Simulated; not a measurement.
# TiRu (Pm-3m): further runs

One crystal, TiRu, is run at these levels: PBE; tasks: single point.

Everything below comes from runs of the program. Logs are shortened: lines on timing, memory, paths and dates and some standing lists are left out, and cuts for length are marked.

**1. Starting point**

It takes space group Pm-3m (No. 221, cubic). The conventional cell has a = 3.067 Å, b = 3.067 Å, c = 3.067 Å, α = 90.00°, β = 90.00°, γ = 90.00°. Ru (site symmetry m-3m) has 8 Ti at 2.66 Å as nearest neighbours. Ti (site symmetry m-3m) has 8 Ru at 2.66 Å as nearest neighbours.

**2. Single point, PBE, 13.56 Å³/atom (volume scaled by 0.94)**

The input, input.yaml:

```yaml
crystal:
  lattice:
    - [3.0043905954, 0.0, 0.0]
    - [0.0, 3.0043905954, 0.0]
    - [0.0, 0.0, 3.0043905954]
  atoms:
    - { symbol: Ru, position: [0.0, 0.0, 0.0] }
    - { symbol: Ti, position: [0.5, 0.5, 0.5] }
kpoints:
  mp_grid: { grid: [9, 9, 9] }
scf:
  occupations: { method: fermi_dirac, width: 0.05 }
hamiltonian:
  xc: pbe
  pseudopotentials: { kind: all_electron, lapw: { basis_error: 0.0005 } }
output:
  forces: true
  stress: true
  eigenvalues: true
```

Potentials or basis: all-electron LAPW, scalar-relativistic.

The run is started by

```
> dft run input.yaml --threads 1 --pin off --max-ram 3072MiB --backend cpu --events-out ev --progress --plain --runs-dir out
```

What it wrote:

```text
Warning: RAYON_NUM_THREADS=1 ignored (pool sized by the plan → 1); use --threads N
LAPW: plane waves up to 8.923 Å⁻¹, error target 5.0e-4 eV per atom; small_component_spin mean_spin; Ti in spheres of 1.281 Å, 18 of its electrons in bands, Dirac shells []; Ru in spheres of 1.321 Å, 32 of its electrons in bands, Dirac shells [] (how accurate: hamiltonian.pseudopotentials.lapw.basis_error, Limitations)
Engine: dft, x86_64-unknown-linux-gnu
Pseudopotentials: kind: all_electron
Pseudopotential: Ru, LAPW, valence charge 32, lapw/all_electron/scalar/gaussian/Ru, Koelling and Harmon's equation, gaussian nucleus
Pseudopotential: Ti, LAPW, valence charge 18, lapw/all_electron/scalar/gaussian/Ti, Koelling and Harmon's equation, gaussian nucleus
Functional definition: PBE
  parameter kappa = 0.804
  parameter beta = 0.06672455060314922
  exchange = pbe_x(kappa = kappa, mu = beta*pi^2/3)
  correlation = pbe_c(beta = beta)
Crystal: 2 atoms, lattice volume = 27.119 Å³
Basis set: ecut = 303.34179218890574 eV, 341 PW (Γ), exchange–correlation at level 2
Bands: 30, of which v1, the nominal top of the filled ones, is band 25 counted from 1 (24 counted from 0)
Symmetry: 48 space group operations
Space group: Pm-3m (ITA 221), of the structure as read, at distance tolerance 3.0e-5 Å
k-points: 35 of 729
Non-local potential: Ru, projectors of the file, none
Non-local potential: Ti, projectors of the file, none
Initial density: superposition of atomic densities (chi_scale 0.1, normalization cell, long waves kept (reshape's long-wave potential 0.00 eV rms))
Initial wavefunctions: plane waves of lowest kinetic energy (no species holds an atomic orbital)
Functional: x = pbe(κ = 0.804, μ = 0.2195149727645171), c = pbe(β = 0.06672455060314922)
iter 1 solved again at ethr=3.04e-3 eV; its pass at ethr=1.00e-1 eV (dr2=1.52e0 eV) is discarded
SCF iter   1: F=—  HF=-146531.056638 eV  |F-HF|=—  |Δ(HF+E_count)|=         —  Δρ=6.96e-2  dr2=1.52e0  ethr=3.04e-3  ⟨swp⟩=2.0  Hψ=6620  notcnv=0
preconditioner: auto → Resta (q_TF=auto, 3.021 Å⁻¹)  ε∞=22.1  [insulator: Δε(μ)=0.243 eV  Ē_g=5.383 eV  σ=0.050 eV  W_gap=0.70  n_scr=18 (ndim 8)  ℏωp=24.7 eV  f_vac=0.000  D(μ)=0.78/eV (n_scr^D=6)  ε∞_Penn≈22.1]
SCF iter   2: F=—  HF=-146531.665784 eV  |F-HF|=—  |Δ(HF+E_count)|=   6.09e-1  Δρ=9.97e-2  dr2=4.55e0  ethr=3.04e-3  ⟨swp⟩=2.2  Hψ=2976  notcnv=0  defer=1  recentre
SCF iter   3: F=—  HF=-146530.031605 eV  |F-HF|=—  |Δ(HF+E_count)|=    1.63e0  Δρ=2.83e-2  dr2=1.95e-1  ethr=3.04e-3  ⟨swp⟩=2.1  Hψ=2942  notcnv=0
iter 4 solved again at ethr=3.00e-5 eV; its pass at ethr=3.89e-4 eV (dr2=1.50e-2 eV) is discarded
SCF iter   4: F=—  HF=-146529.896282 eV  |F-HF|=—  |Δ(HF+E_count)|=   1.35e-1  Δρ=8.16e-3  dr2=1.50e-2  ethr=3.00e-5  ⟨swp⟩=2.0  Hψ=5462  notcnv=0
SCF iter   5: F=—  HF=-146529.896483 eV  |F-HF|=—  |Δ(HF+E_count)|=         —  Δρ=4.11e-3  dr2=4.97e-3  ethr=3.00e-5  ⟨swp⟩=2.0  Hψ=3154  notcnv=0
the basis was enlarged: its passes take 1.2 MiB over the memory plan, 1 of 1 planned eigensolver slots
SCF iter   6: F=—  HF=-146529.896024 eV  |F-HF|=—  |Δ(HF+E_count)|=   4.59e-4  Δρ=1.46e-3  dr2=7.87e-4  ethr=9.94e-6  ⟨swp⟩=2.0  Hψ=3154  notcnv=0
SCF iter   7: F=—  HF=-146529.895924 eV  |F-HF|=—  |Δ(HF+E_count)|=   1.00e-4  Δρ=4.42e-4  dr2=6.73e-5  ethr=1.57e-6  ⟨swp⟩=2.0  Hψ=3154  notcnv=0
SCF iter   8: F=—  HF=-146529.895926 eV  |F-HF|=—  |Δ(HF+E_count)|=   2.84e-6  Δρ=3.18e-4  dr2=4.23e-5  ethr=1.35e-7  ⟨swp⟩=2.0  Hψ=3154  notcnv=0
SCF iter   9: F=—  HF=-146529.895916 eV  |F-HF|=—  |Δ(HF+E_count)|=   1.04e-5  Δρ=4.39e-5  dr2=5.24e-7  ethr=8.47e-8  ⟨swp⟩=2.0  Hψ=3154  notcnv=0
SCF iter  10: F=—  HF=-146529.895916 eV  |F-HF|=—  |Δ(HF+E_count)|=   3.01e-8  Δρ=1.52e-5  dr2=7.46e-8  ethr=1.05e-9  ⟨swp⟩=2.0  Hψ=3154  notcnv=0
SCF iter  11: F=-146529.895916 eV  HF=-146529.895916 eV  |F-HF|=1.22e-8  |Δ(HF+E_count)|=   1.75e-8  Δρ=3.81e-6  dr2=7.41e-9  ethr=1.49e-10  ⟨swp⟩=2.0  Hψ=3154  notcnv=0
SCF 1 converged in 11 iterations: F = -146529.895916 eV  dr2 = 7.41e-9
SCF converged after 11 iterations
Free energy (F): -146529.895916 eV
Harris-Foulkes:  -146529.895916 eV  (|F-HF|=1.22e-8)
Internal energy: -146529.891942 eV  (E = F + TS)
E sigma→0 (E₀):  -146529.893929 eV
Entropy (-TS):   -0.003974 eV (-1.987 meV/atom)
Fermi energy:    22.088645 eV
--- Per-component energies (eV) ---
  E_band       = -7631.544848
  E_kinetic    = 151680.350180
  E_xc         = -4792.508330
  E_electrostatic = -293417.733792  (all electrons and nuclei)
  E_smearing   = -0.003974  (= −TS)
  E_closure    = 0.000000  (closes the sum)
  E_atoms      = -146512.564941  (free atoms, spherical and without spin; not in F)
  Σ components = -146529.895916   (vs F -146529.895916, Δ=0.00e0)
  Basis errors (estimates in eV, not in F): energy 9.8e-5 per atom: plane waves 7.9e-5 (4.1e-5 summed), levels above the bands 9.6e-37, relativity 2.5e-8, radial functions 1.9e-5, core shells 6.1e-8; eigenvalues (radial functions only) 7.7e-7; not estimated: angular momenta, meshes, grids; target (lapw.basis_error) 5.0e-4; muffin-tin radii Ti 1.281 Å, Ru 1.321 Å
--- Forces (eV/Å), atoms counted from 1 ---
  atom   1  Ru    -0.00000000     0.00000000    -0.00000000
  atom   2  Ti    -0.00000000    -0.00000000    -0.00000000
  max |Σ_I F_I| component: 1.79e-29 eV/Å
--- Stress (GPa, compression-positive) ---
       19.348643       0.000000       0.000000
        0.000000      19.348643       0.000000
        0.000000       0.000000      19.348643
  P = ⅓ Tr σ = 19.3486 GPa (193.486 kbar)
--- Band table (eV; the first three rows and the last of 35) ---
  k-point 0: bands = ["-421.2817", "-421.2817", "-421.2817", "-416.3639", "-416.3639", "-416.3639", "-247.3658", "-247.3658", "-247.3194", "-247.3194", "-247.3194", "-50.5986", "-34.8723", "-20.5524", "-20.5524", "-20.5524", "-10.9992", "-10.9992", "-10.9992", "14.7252", "16.7597", "16.7597", "20.5309", "20.5309", "20.5309", "23.7726", "23.7726", "25.6548", "25.6548", "25.6548"]
  k-point 1: bands = ["-421.2817", "-421.2817", "-421.2817", "-416.3639", "-416.3639", "-416.3639", "-247.3658", "-247.3658", "-247.3194", "-247.3194", "-247.3194", "-50.5967", "-34.8700", "-20.5722", "-20.5492", "-20.5492", "-11.0369", "-11.0001", "-11.0001", "14.9961", "16.8900", "16.9696", "20.4884", "20.4884", "20.6208", "23.5123", "23.8653", "25.1812", "25.1812", "25.5080"]
  k-point 2: bands = ["-421.2817", "-421.2817", "-421.2817", "-416.3639", "-416.3639", "-416.3639", "-247.3658", "-247.3658", "-247.3194", "-247.3194", "-247.3194", "-50.5920", "-34.8641", "-20.6221", "-20.5411", "-20.5411", "-11.1314", "-11.0024", "-11.0024", "15.7440", "17.2649", "17.5344", "20.3945", "20.3945", "20.8734", "22.8189", "24.1001", "24.2350", "24.2350", "25.1136"]
  k-point 34: bands = ["-421.2817", "-421.2817", "-421.2817", "-416.3639", "-416.3639", "-416.3639", "-247.3658", "-247.3658", "-247.3194", "-247.3194", "-247.3194", "-50.5548", "-34.7920", "-20.6946", "-20.6926", "-20.6926", "-11.2504", "-11.2504", "-11.2448", "18.3405", "18.4936", "18.4936", "20.5072", "20.5072", "20.5602", "22.9214", "22.9214", "25.2080", "25.2080", "31.1070"]
```

Run time: 29 s. Hardware: 1 thread of Intel Xeon at 2.50GHz (Skylake/Cascade Lake), shared host; peak memory 0.37 GiB.

Results:

```
Free energy            : -146529.8959 eV
Pressure               : 19.3 GPa
Band gap on the k mesh : none (metal or under the smearing width)
```

**3. Single point, PBE, 13.85 Å³/atom (volume scaled by 0.96)**

input.yaml, as its differences from that of step 2:

```diff
@@ -2,5 +2,5 @@
   lattice:
-    - [3.0043905954, 0.0, 0.0]
-    - [0.0, 3.0043905954, 0.0]
-    - [0.0, 0.0, 3.0043905954]
+    - [3.0255489728, 0.0, 0.0]
+    - [0.0, 3.0255489728, 0.0]
+    - [0.0, 0.0, 3.0255489728]
   atoms:
```

Potentials or basis: all-electron LAPW, scalar-relativistic.

The run is started by

```
> dft run input.yaml --threads 1 --pin off --max-ram 3072MiB --backend cpu --events-out ev --progress --plain --runs-dir out
```

Run time: 28 s. Hardware: 1 thread of Intel Xeon at 2.50GHz (Skylake/Cascade Lake), shared host; peak memory 0.36 GiB.

The run converged. Its results:

```
Free energy            : -146529.9547 eV
Pressure               : 13.4 GPa
Band gap on the k mesh : none (metal or under the smearing width)
```

**4. Single point, PBE, 14.14 Å³/atom (volume scaled by 0.98)**

input.yaml, as its differences from that of step 3:

```diff
@@ -2,5 +2,5 @@
   lattice:
-    - [3.0255489728, 0.0, 0.0]
-    - [0.0, 3.0255489728, 0.0]
-    - [0.0, 0.0, 3.0255489728]
+    - [3.0464154872, 0.0, 0.0]
+    - [0.0, 3.0464154872, 0.0]
+    - [0.0, 0.0, 3.0464154872]
   atoms:
```

The run is started by

```
> dft run input.yaml --threads 1 --pin off --max-ram 3072MiB --backend cpu --events-out ev --progress --plain --runs-dir out
```

It took 27 s on 1 thread of Intel Xeon at 2.50GHz (Skylake/Cascade Lake), shared host; peak memory 0.36 GiB.

The run converged. Its results:

| Item | Value |
| --- | --- |
| Free energy | -146529.9930 eV |
| Pressure | 8.0 GPa |
| Band gap on the k mesh | none (metal or under the smearing width) |

**5. Single point, PBE, 14.42 Å³/atom**

input.yaml, as its differences from that of step 4:

```diff
@@ -2,5 +2,5 @@
   lattice:
-    - [3.0464154872, 0.0, 0.0]
-    - [0.0, 3.0464154872, 0.0]
-    - [0.0, 0.0, 3.0464154872]
+    - [3.067, 0.0, 0.0]
+    - [0.0, 3.067, 0.0]
+    - [0.0, 0.0, 3.067]
   atoms:
```

The run is started by

```
> dft run input.yaml --threads 1 --pin off --max-ram 3072MiB --backend cpu --events-out ev --progress --plain --runs-dir out
```

Wall time 28 s (1 thread of Intel Xeon at 2.50GHz (Skylake/Cascade Lake), shared host); peak memory 0.36 GiB.

The run converged. Its results:

```yaml
Free_energy: -146530.0130 eV
Pressure: 3.2 GPa
Band_gap_on_the_k_mesh: none (metal or under the smearing width)
```

**6. Single point, PBE, 14.71 Å³/atom (volume scaled by 1.02)**

input.yaml, as its differences from that of step 5:

```diff
@@ -2,5 +2,5 @@
   lattice:
-    - [3.067, 0.0, 0.0]
-    - [0.0, 3.067, 0.0]
-    - [0.0, 0.0, 3.067]
+    - [3.0873118502, 0.0, 0.0]
+    - [0.0, 3.0873118502, 0.0]
+    - [0.0, 0.0, 3.0873118502]
   atoms:
```

Potentials or basis: all-electron LAPW, scalar-relativistic.

The run is started by

```
> dft run input.yaml --threads 1 --pin off --max-ram 3072MiB --backend cpu --events-out ev --progress --plain --runs-dir out
```

Run time: 22 s. Hardware: 1 thread of Intel Xeon at 2.50GHz (Skylake/Cascade Lake), shared host; peak memory 0.35 GiB.

The run converged. Its results:

```yaml
Free_energy: -146530.0164 eV
Pressure: -1.2 GPa
Band_gap_on_the_k_mesh: none (metal or under the smearing width)
```

**7. Single point, PBE, 15.00 Å³/atom (volume scaled by 1.04)**

input.yaml, as its differences from that of step 6:

```diff
@@ -2,5 +2,5 @@
   lattice:
-    - [3.0873118502, 0.0, 0.0]
-    - [0.0, 3.0873118502, 0.0]
-    - [0.0, 0.0, 3.0873118502]
+    - [3.1073598915, 0.0, 0.0]
+    - [0.0, 3.1073598915, 0.0]
+    - [0.0, 0.0, 3.1073598915]
   atoms:
```

The run is started by

```
> dft run input.yaml --threads 1 --pin off --max-ram 3072MiB --backend cpu --events-out ev --progress --plain --runs-dir out
```

Wall time 22 s (1 thread of Intel Xeon at 2.50GHz (Skylake/Cascade Lake), shared host); peak memory 0.35 GiB.

It converged, with:

| Item | Value |
| --- | --- |
| Free energy | -146530.0049 eV |
| Pressure | -5.1 GPa |
| Band gap on the k mesh | none (metal or under the smearing width) |

**8. Single point, PBE, 15.29 Å³/atom (volume scaled by 1.06)**

input.yaml, as its differences from that of step 7:

```diff
@@ -2,5 +2,5 @@
   lattice:
-    - [3.1073598915, 0.0, 0.0]
-    - [0.0, 3.1073598915, 0.0]
-    - [0.0, 0.0, 3.1073598915]
+    - [3.1271525264, 0.0, 0.0]
+    - [0.0, 3.1271525264, 0.0]
+    - [0.0, 0.0, 3.1271525264]
   atoms:
```

The run is started by

```
> dft run input.yaml --threads 1 --pin off --max-ram 3072MiB --backend cpu --events-out ev --progress --plain --runs-dir out
```

Run time: 24 s. Hardware: 1 thread of Intel Xeon at 2.50GHz (Skylake/Cascade Lake), shared host; peak memory 0.35 GiB.

It converged, with:

| Quantity | Value |
| --- | --- |
| Free energy | -146529.9801 eV |
| Pressure | -8.6 GPa |
| Band gap on the k mesh | none (metal or under the smearing width) |
